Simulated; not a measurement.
Runs of the program on W. Symmetry: Im-3m, No. 229, cubic system. The conventional cell has a = 3.165 Å, b = 3.165 Å, c = 3.165 Å, α = 90.00°, β = 90.00°, γ = 90.00°. Around W (site symmetry m-3m) lie 8 W at 2.74 Å.

| task | level | cell | cutoff (eV) | pressure (GPa) | relaxed volume (Å³/atom) |
| --- | --- | --- | --- | --- | --- |
| relaxation of cell and atoms | revPBE+D3(BJ) | relaxed | - | 0.0 | 15.63 |
| band structure | r2SCAN | as given | 286 | 1.6 | - |
| relaxation of cell and atoms | RPBE+D3(BJ) | relaxed | - | 0.0 | 14.06 |
| relaxation of cell and atoms | BLYP+D3(BJ) | relaxed | - | 0.0 | (a) |
| band structure | RPBE | as given | 286 | (b) | - |
| relaxation of cell and atoms | BLYP | relaxed | - | 0.0 | 16.68 |

Alike in all rows: potentials or basis all-electron LAPW, scalar-relativistic; no spin polarisation; k mesh 12 × 12 × 12; smearing fermi-dirac 0.05 eV; basis error allowed 0.001 eV/atom.

Problem. Fill in the values left out.

Solution. (a) 15.72; (b) 9.8.

Caveats: the volume moved by -11 % from the deposited cell, more than functionals usually miss (some runs).

Runs at the PBE level aren't shown here.

Cost: 6 timed runs behind this took 19 to 60 s of wall time each (median 44 s), on one thread of Arm Neoverse N1 or Arm Neoverse V1. Of these: RPBE band structure, 19 s; RPBE+D3(BJ) cell relaxation, 60 s. This isn't a like-for-like benchmark. The hosts were shared, so the times are rough. The program was a development build.
